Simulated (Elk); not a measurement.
## K2Se under changes of volume

One of the cells (37.690 Å³/atom); the others are scaled copies at fixed shape and fractional positions:

```
Se K
1.0
     0.00000    3.83800    3.83800
     3.83800    0.00000    3.83800
     3.83800    3.83800    0.00000
Se K
1 2
Direct
  0.00000 0.00000 0.00000
  0.75000 0.75000 0.75000
  0.25000 0.25000 0.25000
```

| Property | Result |
| --- | --- |
| Program | Elk 11.2.3 (patched build) |
| Functional | PBE |
| Potentials or basis | APW+lo converged |
| rgkmax | 10 |
| k mesh | 6 × 6 × 6 |
| Occupations | fermi-dirac, width 0.05 eV |
| Spin | no spin polarisation |

```csv
volume (Å³/atom),energy over the lowest point (meV/atom),gap on the mesh (eV)
35.428,?,?
36.182,9.31,2.24
36.936,4.39,2.20
37.690,1.36,2.15
38.444,0.00,2.11
39.197,0.14,2.07
39.951,1.67,2.03
```

Q: What does the run at 35.428 Å³/atom give?

A: Energy over the lowest point 16.29 meV/atom; gap on the mesh 2.29 eV.

Worked out: A Birch-Murnaghan fit of order 3 (a polynomial in V^(-2/3)) to the other rows has its minimum at 38.74 Å³/atom with B0 = V·E''(V) = 15.9 GPa and B' = 4.3. It gives 16.29 meV/atom at 35.428 Å³/atom, against the run's 16.29. A straight line through the other rows of the gap, of slope -2.13 eV per unit of ln V, extrapolates to 2.29 eV, against the run's 2.29.

Energies are extrapolated to zero smearing.

A mesh can miss the band edges. Spin-orbit coupling on Se is left out.

Run times: 7 timed runs behind this (PBE equation of state; inputs of 3 atoms) took 64 to 75 s of wall time each (median 70 s), on 4 threads of Arm Neoverse V2. Launch command: `OMP_NUM_THREADS=4 elk`. The hosts were shared with other jobs.
